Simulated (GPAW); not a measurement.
# GaN (F-43m) in GPAW: notebook, part 2 of 3

GPAW 26.7.0.

### 4 Band structure, PBEsol, spin-orbit coupling, no magnetisation

Contents of run.py:

```python
import numpy as np
from ase.dft.bandgap import bandgap
from ase.io import read, write
from ase.units import GPa
from gpaw import GPAW, PW, setup_paths
from gpaw.spinorbit import soc_eigenstates

setup_paths.insert(0, '.')

atoms = read('GaN.xyz')

calc = GPAW(mode=PW(800),
            xc='PBEsol',
            kpts={'size': (10, 10, 10), 'gamma': True},
            occupations={'name': 'fermi-dirac', 'width': 0.05},
            nbands=11,
            convergence={'density': 1e-05, 'energy': 1e-05},
            maxiter=150,
            txt='gpaw.txt')
atoms.calc = calc
energy = atoms.get_potential_energy()
forces = atoms.get_forces()
stress = atoms.get_stress()
calc.write('gs.gpw')
write('result.traj', atoms)
print(f'Energy: {energy:.6f} eV')
print('Forces (eV/A):')
print(forces.round(4))
print('Stress (GPa):', (stress / GPa).round(3))
print('Fermi level:', round(calc.get_fermi_level(), 4), 'eV')
print(f'Gap: {bandgap(calc)[0]:.4f} eV, direct: {bandgap(calc, direct=True)[0]:.4f} eV')

path = atoms.cell.bandpath('GXWKGLUWLK,UX', npoints=80, eps=1e-4)
bs_calc = calc.fixed_density(kpts=path, symmetry='off', nbands=19,
                             convergence={'bands': 'CBM+6.0', 'eigenstates': 1e-6}, txt='bands.txt')
bs = bs_calc.band_structure()
bs.write('bs.json')
print(f'Gap on the path: {bandgap(bs_calc)[0]:.4f} eV')

soc = soc_eigenstates(bs_calc, theta=54.7, phi=45)
np.savetxt('soc_bands.dat', soc.eigenvalues(), fmt='%.4f')
mesh = soc_eigenstates('gs.gpw', theta=54.7, phi=45)
np.savetxt('soc_mesh.dat', mesh.eigenvalues(), fmt='%.4f')
print('Fermi level with spin-orbit coupling:', round(mesh.fermi_level, 4), 'eV')
```

Contents of GaN.xyz:

```xyz
2
Lattice="0.0000000000 2.2535006075 2.2535006075 2.2535006075 0.0000000000 2.2535006075 2.2535006075 2.2535006075 0.0000000000" Properties=species:S:1:pos:R:3 pbc="T T T"
Ga     0.0000000000      0.0000000000      0.0000000000
N      1.1267503038      1.1267503038      1.1267503038
```

Potentials or basis: PAW data sets generated in the run's folder for this functional, pw.

Command:

```bash
> gpaw-setup -f PBEsol Ga N
> OMP_NUM_THREADS=1 python run.py
```

Wall time 30 s (1 thread of Arm Neoverse V1, shared host); peak memory 0.25 GiB.

It converged, with:

```yaml
Free_energy: -13.0177 eV
Pressure: 6.7 GPa
Band_gap_on_the_k_mesh: 1.78 eV, direct
Band_gap_along_the_path: 1.78 eV, direct
```

Levels at the corners of the path, in eV from the valence-band top:
```csv
point,band 6,band 7,band 8,band 9,band 10,band 11
Γ,0.00,0.00,0.00,1.78,1.78,10.07
X,-2.71,-2.67,-2.67,3.26,3.26,6.66
W,-3.82,-3.66,-3.60,6.19,6.20,8.48
K,-4.30,-2.17,-2.17,4.94,4.94,7.92
Γ,0.00,0.00,0.00,1.78,1.78,10.07
L,-0.99,-0.95,-0.95,4.66,4.66,8.72
U,-4.30,-2.17,-2.17,4.94,4.94,7.92
W,-3.82,-3.66,-3.60,6.19,6.20,8.48
L,-0.99,-0.95,-0.95,4.66,4.66,8.72
K,-4.30,-2.17,-2.17,4.94,4.94,7.92
U,-4.30,-2.17,-2.17,4.94,4.94,7.92
X,-2.71,-2.67,-2.67,3.26,3.26,6.66
```

Caveat: the data sets keep Ga 3d, Li 1s and Be 1s frozen, and some such compounds lay over 1.5 % in volume off other programs; spin-orbit coupling was added after a scalar SCF, so levels and gaps hold it while energy, forces, pressure and moments don't; this program's spin-orbit splittings come out too wide for heavy elements.

### 5 Equation of state, RPBE+D3

Contents of run.py:

```python
from ase.calculators.mixing import SumCalculator
from ase.eos import EquationOfState
from ase.io import Trajectory, read
from ase.units import GPa
from dftd3.ase import DFTD3
from gpaw import GPAW, PW

atoms = read('GaN.cif')

traj = Trajectory('eos.traj', 'w')
volumes, energies = [], []
for x in [0.94, 0.96, 0.98, 1.0, 1.02, 1.04, 1.06]:
    a = atoms.copy()
    a.set_cell(atoms.cell * x**(1 / 3), scale_atoms=True)
    calc = GPAW(mode=PW(800),
                xc='RPBE',
                kpts={'size': (10, 10, 10), 'gamma': True},
                occupations={'name': 'fermi-dirac', 'width': 0.05},
                nbands=11,
                convergence={'density': 1e-05, 'energy': 1e-05},
                maxiter=150,
                txt=f'eos-{x:.2f}.txt')
    a.calc = SumCalculator([calc, DFTD3(method='rpbe', damping='d3zero')])
    energies.append(a.get_potential_energy())
    volumes.append(a.get_volume())
    p = -a.get_stress()[:3].mean() / GPa
    calc.write(f'eos-{x:.2f}.gpw')
    traj.write(a)
    print(f'{x:.2f} {volumes[-1]:10.4f} A^3 {energies[-1]:14.6f} eV {p:9.3f} GPa', flush=True)

v0, e0, B = EquationOfState(volumes, energies, eos='birchmurnaghan').fit()
print(f'V0 = {v0:.4f} A^3, E0 = {e0:.6f} eV, B0 = {B / GPa:.2f} GPa')
```

Contents of GaN.cif:

```cif
data_GaN
_cell_length_a 3.18693112
_cell_length_b 3.18693112
_cell_length_c 3.18693112
_cell_angle_alpha 60.00000000
_cell_angle_beta 60.00000000
_cell_angle_gamma 60.00000000
_space_group_name_H-M_alt 'P1'
_space_group_name_Hall 'P 1'
_space_group_IT_number 1
loop_
_space_group_symop_operation_xyz
'x,y,z'
loop_
_atom_site_label
_atom_site_type_symbol
_atom_site_symmetry_multiplicity
_atom_site_Wyckoff_symbol
_atom_site_fract_x
_atom_site_fract_y
_atom_site_fract_z
_atom_site_occupancy
Ga1 Ga 1 a 0.0000000000 0.0000000000 0.0000000000 1
N1 N 1 a 0.2500000000 0.2500000000 0.2500000000 1
```

Potentials or basis: the program's PAW data sets (release 1.2.1) made for this functional, pw.

Command:

```bash
> OMP_NUM_THREADS=1 python run.py
```

Wall time 1.7 min (1 thread of Arm Neoverse V1, shared host); peak memory 0.24 GiB.

Results (log left out):

| Item | Value |
| --- | --- |
| Equilibrium volume | 12.12 Å³/atom (rough: see the caveat) |
| Bulk modulus | 179 GPa (rough) |

Energy against volume, from the lowest point:
```csv
volume (Å³/atom),energy (meV/atom)
10.757,108.25
10.986,71.93
11.215,44.09
11.444,23.71
11.673,10.00
11.902,2.28
12.131,0.00
```

Caveat: the data sets keep Ga 3d, Li 1s and Be 1s frozen, and some such compounds lay over 1.5 % in volume off other programs; the minimum lies near or beyond the end of the volumes run.

### 6 Equation of state, BP86+D3

Changes to run.py since step 5:

```diff
@@ -5,5 +5,7 @@
 from dftd3.ase import DFTD3
-from gpaw import GPAW, PW
+from gpaw import GPAW, PW, setup_paths
 
-atoms = read('GaN.cif')
+setup_paths.insert(0, '.')
+
+atoms = read('POSCAR')
 
@@ -15,3 +17,3 @@
     calc = GPAW(mode=PW(800),
-                xc='RPBE',
+                xc='GGA_X_B88+GGA_C_P86',
                 kpts={'size': (10, 10, 10), 'gamma': True},
@@ -22,3 +24,3 @@
                 txt=f'eos-{x:.2f}.txt')
-    a.calc = SumCalculator([calc, DFTD3(method='rpbe', damping='d3zero')])
+    a.calc = SumCalculator([calc, DFTD3(method='bp', damping='d3zero')])
     energies.append(a.get_potential_energy())
```

Contents of POSCAR:

```
GaN
1.0
    0.0000000000      2.2535006075      2.2535006075
    2.2535006075      0.0000000000      2.2535006075
    2.2535006075      2.2535006075      0.0000000000
Ga N
1 1
Direct
    0.0000000000      0.0000000000      0.0000000000
    0.2500000000      0.2500000000      0.2500000000
```

Potentials or basis: PAW data sets generated in the run's folder for this functional, pw.

Command:

```bash
> gpaw-setup -f GGA_X_B88+GGA_C_P86 Ga N
> OMP_NUM_THREADS=1 python run.py
```

What it wrote:

```text
__  _  _
 | _ |_)|_||  |
 |__||  | ||/\| - 26.7.0

Input parameters:
  mode=PW(ecut=800.0),
  convergence={'density': 1e-05, 'energy': 1e-05},
  kpts=MonkhorstPack(size=(10, 10, 10), gamma=True),
  maxiter=150,
  nbands=11,
  occupations=Occupations(name='fermi-dirac', width=0.05),
  xc=XC(name='GGA_X_B88+GGA_C_P86')

Diagonalizing LCAO Hamiltonian
Converting LCAO to pw mode

           N
       Ga

Atoms  # Å, Bohr magnetons
|   | symbol |        x |        y |        z |    initial magnetic moments |
|---|--------|----------|----------|----------|-----------------------------|
| 0 |     Ga | 0.000000 | 0.000000 | 0.000000 | ( 0.0000,  0.0000,  0.0000) |
| 1 |      N | 1.103749 | 1.103749 | 1.103749 | ( 0.0000,  0.0000,  0.0000) |

Unit cell  # Å
| periodic |        x |        y |        z |  lengths |    angles |
|----------|----------|----------|----------|----------|-----------|
|      yes | 0.000000 | 2.207498 | 2.207498 | 3.121873 | 60.000000 |
|      yes | 2.207498 | 0.000000 | 2.207498 | 3.121873 | 60.000000 |
|      yes | 2.207498 | 2.207498 | 0.000000 | 3.121873 | 60.000000 |

Number of symmetries: 24
Symmetry operations  # r_c * U_cc + t_c -> r_c
|    | kind |            matrix            |
|----|------|------------------------------|
|  0 |  E   |  1, 0, 0,  0, 1, 0,  0, 0, 1 |
|  1 |  σ   |  1, 0, 0,  0, 0, 1,  0, 1, 0 |
|  2 |  σ   |  1, 0,-1,  0, 1,-1,  0, 0,-1 |
|  3 |  C3  |  1, 0,-1,  0, 0,-1,  0, 1,-1 |
|  4 |  C3  |  1,-1, 0,  0,-1, 1,  0,-1, 0 |
|  5 |  σ   |  1,-1, 0,  0,-1, 0,  0,-1, 1 |
|  6 |  σ   |  0, 1, 0,  1, 0, 0,  0, 0, 1 |
[... 143 lines left out ...]
- Maximum integral of absolute [dens]ity change: 1e-05 electrons / valence electron
- Maximum [total energy] change in last 3 cyles: 1e-05 eV / valence electron
- Maximum integral of absolute [eigenst]ate change: 4e-08 eV^2 / valence electron
maximum number of iterations: 150

SCF iterations
|iter     | |      energy | eigst |  dens |
|---------|-|-------------|-------|-------|
|iter:   1| |  -13.698400 | -0.14 |       |
|iter:   2| |  -13.180291 | -2.01 | -0.56 |
|iter:   3| |  -11.727047 | -0.65 | -0.61 |
|iter:   4| |  -11.719926 | -3.03 | -1.30 |
|iter:   5| |  -11.718270 | -3.41 | -1.58 |
|iter:   6| |  -11.718269 | -5.75 | -2.84 |
|iter:   7| |  -11.718274c| -6.52 | -3.21 |
|iter:   8| |  -11.718274c| -8.26c| -4.26 |
|iter:   9| |  -11.718274c| -8.52c| -4.99 |
|iter:  10| |  -11.718274c| -9.48c| -5.80c|

Converged in 10 steps
Energy contributions relative to reference atoms: (reference = -54383.570465)

Energy contributions:
  Kinetic:          45.938384
  Coulomb:         -40.032018
  Zero:              0.157828
  External:          0.000000
  Xc:              -17.782469
  Entropy:          -0.000000
  Spinorbit:         0.000000
  ----------------------------
  Free energy:     -11.718274
  Extrapolated:    -11.718274

dipole moment: (-12.384863, -12.384863, -12.384863)  # |e|*Ang

Fermi level: 8.335
Eigenvalues  # (at kpt = [0.000, 0.000, 0.000])
| band index |      eig [eV] | occ [0-2] |
|------------|---------------|-----------|
|          0 |        -9.338 |     2.000 |
|          1 |         7.061 |     2.000 |
|          2 |         7.061 |     2.000 |
|          3 |         7.061 |     2.000 |
|          4 |         9.331 |     0.000 |
|          5 |        17.850 |     0.000 |
|          6 |        17.850 |     0.000 |
|          7 |        17.850 |     0.000 |
|          8 |        25.632 |     0.000 |
|          9 |        25.999 |     0.000 |
|         10 |        26.000 |     0.000 |

Gap: 2.270 eV
Transition (v -> c):
  (s=0, k=0, n=3, [0.00, 0.00, 0.00]) -> (s=0, k=0, n=4, [0.00, 0.00, 0.00])
No difference between direct/indirect transitions

Stress tensor  # eV/Ang^3
|         x |         y |         z |
|-----------|-----------|-----------|
| -0.182015 |  0.000000 |  0.000000 |
|  0.000000 | -0.182015 | -0.000000 |
|  0.000000 | -0.000000 | -0.182015 |

# Writing to eos-0.94.gpw (mode='')
```

Wall time 99 s (1 thread of Arm Neoverse V1, shared host); peak memory 0.24 GiB.

What came out:

| Item | Value |
| --- | --- |
| Equilibrium volume | 11.81 Å³/atom |
| Bulk modulus | 198 GPa |
| Pressure derivative of the bulk modulus | 4.9 (rough: it moves with the points fitted) |

Energy against volume, from the lowest point:
```tsv
volume (Å³/atom)	energy (meV/atom)
10.757	69.33
10.986	40.54
11.215	20.16
11.444	7.16
11.673	0.71
11.902	0.00
12.131	4.77
```

Caveat: the data sets keep Ga 3d, Li 1s and Be 1s frozen, and some such compounds lay over 1.5 % in volume off other programs.

(Part 2 of 3 ends here.)
